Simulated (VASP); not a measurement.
# SbPt (P6_3/mmc) in VASP: single point with PBE

Aim: the single point of SbPt with PBE.

All numbers are computed with VASP 6.6.1; they aren't measurements. Logs are shortened: lines on timing, memory, paths and dates and some standing lists are left out, and cuts for length are marked.

**1. The crystal as given**

It takes space group P6_3/mmc (No. 194, hexagonal). The conventional cell has a = 4.130 Å, b = 4.130 Å, c = 5.472 Å, α = 90.00°, β = 90.00°, γ = 120.00°. Around Sb (site symmetry -6m2) lie 6 Pt at 2.75 Å. Pt (site symmetry -3m) is surrounded by 2 Pt at 2.74 Å and 6 Sb at 2.75 Å.

**2. Single point, PBE**

INCAR

```
SYSTEM = SbPt
ALGO     = Normal         ! electronic algorithm
EDIFF    = 1E-7           ! SCF threshold, eV
ENCUT    = 520            ! plane-wave cutoff, eV
GGA      = PE             ! functional
ISIF     = 2              ! what is computed and relaxed
ISMEAR   = -1             ! smearing method
LASPH    = .TRUE.         ! aspherical terms in the spheres
LCHARG   = .FALSE.        ! write CHGCAR
LREAL    = .FALSE.        ! projectors in reciprocal space
LWAVE    = .FALSE.        ! write WAVECAR
NBANDS   = 23             ! bands
NELM     = 100            ! most SCF steps
PREC     = Accurate       ! precision mode
SIGMA    = 0.05           ! smearing width, eV
```

KPOINTS

```
k-points
0
G
  10 10 7
  0 0 0
```

POSCAR

```
SbPt
1.0
    4.1299978706      0.0000000000      0.0000000000
   -2.0649989353      3.5766830735      0.0000000000
    0.0000000000      0.0000000000      5.4720000000
Sb Pt
2 2
Direct
    0.3333333333      0.6666666667      0.2500000000
    0.6666666667      0.3333333333      0.7500000000
    0.0000000000      0.0000000000      0.0000000000
    0.0000000000      0.0000000000      0.5000000000
```

Potentials or basis: VASP PAW PBE potentials, release 64 (Sb, Pt).

Started as:

```
> cat potpaw_PBE.64/Sb/POTCAR potpaw_PBE.64/Pt/POTCAR > POTCAR
> mpirun -np 1 vasp_std > vasp.out
```

OUTCAR:

```text
SYSTEM = SbPt
   EDIFF = 1E-7
   ENCUT = 520
   GGA = PE
   ISIF = 2
   ISMEAR = -1
   LASPH = .TRUE.
   LREAL = .FALSE.
   NELM = 100
   PREC = Accurate

 ion  position               nearest neighbor table
   1  0.333  0.667  0.250-   3 2.75   4 2.75   3 2.75   4 2.75   3 2.75   4 2.75   2 3.63   2 3.63
                             2 3.63   2 3.63   2 3.63   2 3.63
   2  0.667  0.333  0.750-   3 2.75   4 2.75   3 2.75   4 2.75   3 2.75   4 2.75   1 3.63   1 3.63
                             1 3.63   1 3.63   1 3.63   1 3.63
   3  0.000  0.000  0.000-   4 2.74   4 2.74   1 2.75   2 2.75   1 2.75   2 2.75   2 2.75   1 2.75

   4  0.000  0.000  0.500-   3 2.74   3 2.74   1 2.75   2 2.75   1 2.75   2 2.75   2 2.75   1 2.75

  LATTYP: Found a hexagonal cell.
 ALAT       =     4.1299978706
 C/A-ratio  =     1.3249401504

  Lattice vectors:

 A1 = (   4.1299978706,   0.0000000000,   0.0000000000)
 A2 = (  -2.0649989353,   3.5766830735,   0.0000000000)
 A3 = (   0.0000000000,   0.0000000000,   5.4720000000)

Analysis of symmetry for initial positions (statically):
=====================================================================
 Subroutine PRICEL returns:
 Original cell was already a primitive cell.

 Routine SETGRP: Setting up the symmetry group for a
 hexagonal supercell.

 Subroutine GETGRP returns: Found 24 space group operations
 (whereof 12 operations were pure point group operations)
 out of a pool of 24 trial point group operations.

The static configuration has the point symmetry D_3d.
 The point group associated with its full space group is D_6h.

Analysis of symmetry for dynamics (positions and initial velocities):
=====================================================================
 Subroutine PRICEL returns:
 Original cell was already a primitive cell.

 Routine SETGRP: Setting up the symmetry group for a
 hexagonal supercell.

 Subroutine GETGRP returns: Found 24 space group operations
 (whereof 12 operations were pure point group operations)
 out of a pool of 24 trial point group operations.

The dynamic configuration has the point symmetry D_3d.
 The point group associated with its full space group is D_6h.

 Subroutine INISYM returns: Found 24 space group operations
 (whereof 12 operations are pure point group operations),
 and found     1 'primitive' translations

----------------------------------------------------------------------------------------

                                     Primitive cell

  volume of cell :      80.8307

  direct lattice vectors                    reciprocal lattice vectors
[... 93 lines left out ...]
   EDIFFG = 0.1E-05   stopping-criterion for IOM
   NSW    =      0    number of steps for IOM
   IBRION =     -1    ionic relax: 0-MD 1-quasi-New 2-CG
   NFREE  =      0    steps in history (QN), initial steepest desc. (CG)
   ISIF   =      2    stress and relaxation
   ISYM   =      2    0-nonsym 1-usesym 2-fastsym
   POTIM  = 0.5000    time-step for ionic-motion
   TEBEG  =    0.0;   TEEND  =   0.0 temperature during run
   PSTRESS=    0.0 pullay stress
   NELECT =      30.0000    total number of electrons
   NUPDOWN=      -1.0000    fix difference up-down
   EMIN   =  10.00;   EMAX   =-10.00  energy-range for DOS
   EFERMI =   0.00;   METHOD = LEGACY
   ISMEAR =    -1;   SIGMA  =   0.05  broadening in eV -4-tet -1-fermi 0-gaus
   EFERMI_NEDOS =   21; number of points for ismear=-14 and -15
   IALGO  =     38    algorithm
   IMIX   =      4    mixing-type and parameters
     AMIX     =   0.40;   BMIX     =  1.00
     AMIX_MAG =   1.60;   BMIX_MAG =  1.00
  volume/ion in A,a.u.               =      20.21       136.37
  Fermi-wavevector in a.u.,A,eV,Ry     =   1.176494  2.223252 18.832349  1.384139
  Thomas-Fermi vector in A             =   2.312857
   LORBIT       =      0    0 simple, 1 ext, 2 COOP (PROOUT), +10 PAW based schemes
   GGA     = PE    functional components
   LHFCALC =     F    Hartree Fock is set to
   AEXX    =    0.0000 exact exchange contribution
   IVDW    =     0    specifies the selected vdW correction
   LEPSILON=     F    determine dielectric tensor
   LRPA    =     F    only Hartree local field effects (RPA)
 non-spin polarized calculation
  energy-cutoff  :      520.00
  volume of cell :       80.83
 maximum number of plane-waves:      2211
 NGX is ok and might be reduce to    32
   NGX = 15   NGY = 15   NGZ = 21

 number of electron      29.9999999 magnetization

 Free energy of the ion-electron system (eV)
  ---------------------------------------------------
  ext. energy  EPLUGINS =         0.00000000
  ---------------------------------------------------
  free energy    TOTEN  =       -22.02126566 eV

  energy without entropy =      -22.00771461  energy(sigma->0) =      -22.01449013

 E-fermi :  10.2612     XC(G=0): -11.4687

 val. band max:       10.2390119906   @ k =   0.2000   0.1000   0.0000
 cond. band min:      10.2886457705   @ k =   0.3000   0.3000   0.0000
 fundamental gap:      0.0496337798
 Fermi energy:        10.2611683525

 k-point     1 :       0.0000    0.0000    0.0000
  band No.  band energies     occupation
      1      -2.7290      2.00000
      2       1.2284      2.00000
      3       3.1778      2.00000
      4       4.1856      2.00000
      5       4.1856      2.00000
      6       4.2795      2.00000
[... 613 lines left out ...]
     22      18.0665      0.00000
     23      18.9269      0.00000

 [... further k-points ...]

------------------------ aborting loop because EDIFF is reached ----------------------------------------

  FORCE on cell =-STRESS in cart. coord.  units (eV):
  Direction    XX          YY          ZZ          XY          YZ          ZX
  --------------------------------------------------------------------------------------
  -------------------------------------------------------------------------------------
  Total        4.1429433      4.1429433      4.1527912      0.0000000      0.0000000     -0.0000000
  in kB       82.1189148     82.1189148     82.3141131      0.0000000      0.0000000     -0.0000000
  external PRESSURE =      82.1839809 kB  Pullay stress =       0.0000000 kB

 VOLUME and BASIS-vectors are now :
 -----------------------------------------------------------------------------
  energy-cutoff  :      520.00
  volume of cell :       80.83
      direct lattice vectors                 reciprocal lattice vectors
     4.129997871  0.000000000  0.000000000     0.242130875  0.139794326  0.000000000
    -2.064998935  3.576683073  0.000000000     0.000000000  0.279588652  0.000000000
     0.000000000  0.000000000  5.472000000     0.000000000  0.000000000  0.182748538

 POSITION                                       TOTAL-FORCE (eV/Angst)
 -----------------------------------------------------------------------------------
     -0.00000      2.38446      1.36800        -0.000000     -0.000000      0.000000
      2.06500      1.19223      4.10400         0.000000      0.000000      0.000000
      0.00000      0.00000      0.00000        -0.000000      0.000000      0.000000
      0.00000      0.00000      2.73600         0.000000      0.000000      0.000000
 -----------------------------------------------------------------------------------
    total drift:                               -0.000000      0.000000      0.000000

  FREE ENERGIE OF THE ION-ELECTRON SYSTEM (eV)
  ---------------------------------------------------
  free  energy   TOTEN  =       -22.0212656577 eV

  energy  without entropy=      -22.0077146115  energy(sigma->0) =      -22.01449013
```

It took 1.8 min on 1 thread of AMD EPYC 7R13 (Zen 3), shared host; peak memory 0.22 GiB.

Results:

```yaml
Free_energy: -22.0213 eV
Pressure: 8.2 GPa
Band_gap_on_the_k_mesh: none (metal or under the smearing width)
```

Spin-orbit coupling is left out, which matters for the levels of Pt, Sb.
